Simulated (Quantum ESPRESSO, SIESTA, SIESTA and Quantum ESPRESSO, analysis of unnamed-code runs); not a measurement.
# AlH3 (Fd-3m):V_H, a ladder of methods on one cell (SIESTA and Quantum ESPRESSO)

We place the charge-transition levels of V_H in AlH3 (Fd-3m) with atom-centred orbitals, then repeat the energies at other levels of method to see what holds. Model: a cell of 64 host atoms with 1 H taken out.

Main program and level: SIESTA and Quantum ESPRESSO; SIESTA numerical-orbital DFT, PBEsol, DZP basis, PseudoDojo 0.4.1 potentials converted to PSML; charged supercells in a uniform background, point-charge correction with alignment at far sites.

**1. The starting structure**

The cell holds 63 atoms: 16 Al and 47 H. Cell: a = 9.111 Å, b = 9.111 Å, c = 9.111 Å, α = 90.0°, β = 90.0°, γ = 90.0°. It derives from AlH3 (space group Fd-3m). Nearest the centre at fractional (0.500, 0.697, 0.500): Al6 at 1.74 Å, Al16 at 1.74 Å, H47 at 2.38 Å, H63 at 2.38 Å, H41 at 2.38 Å, H57 at 2.38 Å, H24 at 2.54 Å, H39 at 2.54 Å.

Coordinates:

```xyz
63
Lattice="9.1112 -0.0033 -0.0033 -0.0033 9.1112 -0.0033 -0.0033 -0.0033 9.1112" Properties=species:S:1:pos:R:3 pbc="T T T"
Al    1.1347    3.4134    7.9706
Al    1.1347    7.9706    3.4134
Al    5.6920    3.4134    3.4134
Al    5.6887    7.9673    7.9673
Al    3.4134    1.1347    7.9706
Al    3.4134    5.6920    3.4134
Al    7.9706    1.1347    3.4134
Al    7.9673    5.6887    7.9673
Al    3.4134    3.4134    5.6920
Al    3.4134    7.9706    1.1347
Al    7.9706    3.4134    1.1347
Al    7.9673    7.9673    5.6887
Al    1.1364    1.1364    5.6937
Al    1.1364    5.6937    1.1364
Al    5.6937    1.1364    1.1364
Al    5.6903    5.6903    5.6903
H    -0.0039   -0.0039    2.7608
H    -0.0072    4.5500    7.3147
H     4.5500   -0.0072    7.3147
H     4.5500    4.5500    2.7574
H    -0.0019   -0.0019    6.3505
H    -0.0019    4.5554    1.7933
H     4.5554   -0.0019    1.7933
H     4.5520    4.5520    6.3472
H    -0.0039    2.7608   -0.0039
H    -0.0072    7.3147    4.5500
H     4.5500    2.7574    4.5500
H     4.5500    7.3147   -0.0072
H    -0.0019    1.7933    4.5554
H    -0.0019    6.3505   -0.0019
H     4.5554    1.7933   -0.0019
H     2.7608   -0.0039   -0.0039
H     2.7574    4.5500    4.5500
H     7.3147   -0.0072    4.5500
H     7.3147    4.5500   -0.0072
H     1.7933   -0.0019    4.5554
H     1.7933    4.5554   -0.0019
H     6.3505   -0.0019   -0.0019
H     6.3472    4.5520    4.5520
H     2.2767    2.2767    8.6266
H     2.2767    6.8339    4.0693
H     6.8339    2.2767    4.0693
H     6.8306    6.8306    8.6232
H     2.2747    2.2747    5.0368
H     2.2747    6.8320    0.4795
H     6.8320    2.2747    0.4795
H     6.8286    6.8286    5.0335
H     2.2767    4.0693    6.8339
H     2.2767    8.6266    2.2767
H     6.8339    4.0693    2.2767
H     6.8306    8.6232    6.8306
H     2.2747    0.4795    6.8320
H     2.2747    5.0368    2.2747
H     6.8320    0.4795    2.2747
H     6.8286    5.0335    6.8286
H     4.0693    2.2767    6.8339
H     4.0693    6.8339    2.2767
H     8.6266    2.2767    2.2767
H     8.6232    6.8306    6.8306
H     0.4795    2.2747    6.8320
H     0.4795    6.8320    2.2747
H     5.0368    2.2747    2.2747
H     5.0335    6.8286    6.8286
```

Known beforehand: the electronic dielectric constant, 3.60, and the static one, 7.57, from a response run on this crystal (DFPT, PBEsol, Quantum ESPRESSO) at that run's own cell.

The cell's shortest repeat is 9.1 Å.

The primitive cell was relaxed at this level beforehand, to 189.09 Å³.

The defect-free supercell was relaxed beforehand, from displaced atoms: they ended at most 0.02 Å from the sites they started about, so the symmetric structure holds.

**2. Band edges**

Levels are counted from the valence top, which comes from the unit cell, dense mesh; the energy of the host comes from the defect-free supercell at the defects' own k-points, so that the host's part of the sampling error cancels.

File host.fdf:

```
SystemName                      AlH3
SystemLabel                     host
NumberOfSpecies                 2
NumberOfAtoms                   16
%block ChemicalSpeciesLabel
  1   13 Al
  2    1 H
%endblock ChemicalSpeciesLabel
LatticeConstant                 1.0 Ang
%block LatticeVectors
    -0.003336000     4.553930000     4.553930000
     4.553930000    -0.003336000     4.553930000
     4.553930000     4.553930000    -0.003336000
%endblock LatticeVectors
AtomicCoordinatesFormat         Fractional
%block AtomicCoordinatesAndAtomicSpecies
     0.124999945     0.624999945     0.625000165  1
     0.625000055     0.125000055     0.625000055  1
     0.625000055     0.625000055     0.125000055  1
     0.625000055     0.625000055     0.625000055  1
[... 6 atom lines left out ...]
     0.946992920     0.946992920     0.553638659  2
     0.552996742     0.552996742     0.946913182  2
     0.946992920     0.553638659     0.946992920  2
     0.552996742     0.946913182     0.552996742  2
     0.553638659     0.946992920     0.946992920  2
     0.946913182     0.552996742     0.552996742  2
%endblock AtomicCoordinatesAndAtomicSpecies
%block kgrid.MonkhorstPack
    6   0   0  0.00
    0   6   0  0.00
    0   0   6  0.00
%endblock kgrid.MonkhorstPack
XC.Functional                   GGA
XC.Authors                      PBEsol
PAO.BasisSize                   DZP
PAO.EnergyShift                 0.005 Ry
Mesh.Cutoff                     300 Ry
OccupationFunction              FD
ElectronicTemperature           0.01 eV
MaxSCFIterations                150
SCF.MustConverge                true
SCF.Mixer.Method                Pulay
SCF.Mixer.Weight                0.2
SCF.Mixer.History               10
SCF.DM.Tolerance                1.0e-4
SCF.H.Tolerance                 1.0e-3 eV
WriteForces                     true
Charge.Mulliken                 end
```

Run with:

```bash
> OMP_NUM_THREADS=1 siesta host.fdf > host.out
```

What it wrote:

```text
Version         : 5.4.2

                           ***********************
                           *  WELCOME TO SIESTA  *
                           ***********************

[...]
reinit: Reading from file host.fdf

reinit: -----------------------------------------------------------------------
reinit: System Name: AlH3
reinit: -----------------------------------------------------------------------
reinit: System Label: host
reinit: -----------------------------------------------------------------------

initatom: Reading input for the pseudopotentials and atomic orbitals ----------
Species number:   1 Atomic number:   13 Label: Al
Species number:   2 Atomic number:    1 Label: H

[... pseudopotential checks and orbital generation ...]

prinput: Basis input

PAO.BasisType split

%block ChemicalSpeciesLabel
    1   13 Al                      # Species index, atomic number, species label
    2    1 H                       # Species index, atomic number, species label
%endblock ChemicalSpeciesLabel

%block PAO.Basis                 # Define Basis set
# WARNING: This information might be incomplete!
[...]
siesta:       Hartree =     129.768023
siesta:         Exch. =    -202.537508
siesta:         Corr. =     -25.929606
siesta:   Exch.-corr. =    -228.467114
siesta:  Ion-electron =    -520.528468
siesta:       Ion-ion =     -90.944987
siesta:         Total =    -438.939360
siesta:         Fermi =      -6.073365
[...]
siesta: Stress tensor (static) (eV/Ang**3):
siesta:     0.000491   -0.000114   -0.000114
siesta:    -0.000114    0.000491   -0.000114
siesta:    -0.000114   -0.000114    0.000491
[...]
siesta: Cell volume =        189.088885 Ang**3
[...]
siesta: Pressure (static):
siesta:                Solid            Molecule  Units
siesta:          -0.00000534         -0.00000542  Ry/Bohr**3
siesta:          -0.00049065         -0.00049798  eV/Ang**3
siesta:          -0.78610564         -0.79784755  kBar
[...]
mulliken: Qtot =       24.000

Mulliken Atomic Populations:
Atom #   charge [q] valence [e]  Species
     1    -0.005862    3.005862  Al
     2    -0.005861    3.005861  Al
     3    -0.005862    3.005862  Al
     4    -0.006100    3.006100  Al
     5     0.001941    0.998059  H
     6     0.002006    0.997994  H
     7     0.001941    0.998059  H
[...]
15     0.001941    0.998059  H
    16     0.002006    0.997994  H
 Total     0.000000

Job completed
```

It took 37 s on 1 MPI rank of Arm Neoverse V2, shared host; peak memory 0.33 GiB.

The gap at this level is 2.78 eV.

Test of the sampling: at one point at (¼, ¼, ¼) the host's energy lies under 1 meV an atom below its value on the primitive cell's dense mesh, close enough for the relaxations.

(Continued in part 2 of 5.)

[Logs are printed without paths, hosts, clocks, repeated set-up lines and the standing remarks that a program may print on its own settings, such as how far it seeks lower states.]

[Hosts, paths, dates, database ids (printed as entryN), source tags and the programs' standing remarks are cut or masked in the printed files.]

[For some hosts the program warned that the k-mesh of the response run may be too coarse for force constants and the static dielectric constant; such warnings are not shown here.]

[Charge tables in the logs are Mulliken or Hirshfeld populations, whose sizes and signs can differ; where basis functions stand at a vacancy, SIESTA counts their charge against the missing atom's valence.]

[In relaxation paths of CP2K, step 0 can be the structure after the first move, since the trajectory file begins there, and the last row can be the final structure solved once more.]

[This study's Quantum ESPRESSO runs used version 7.5.]
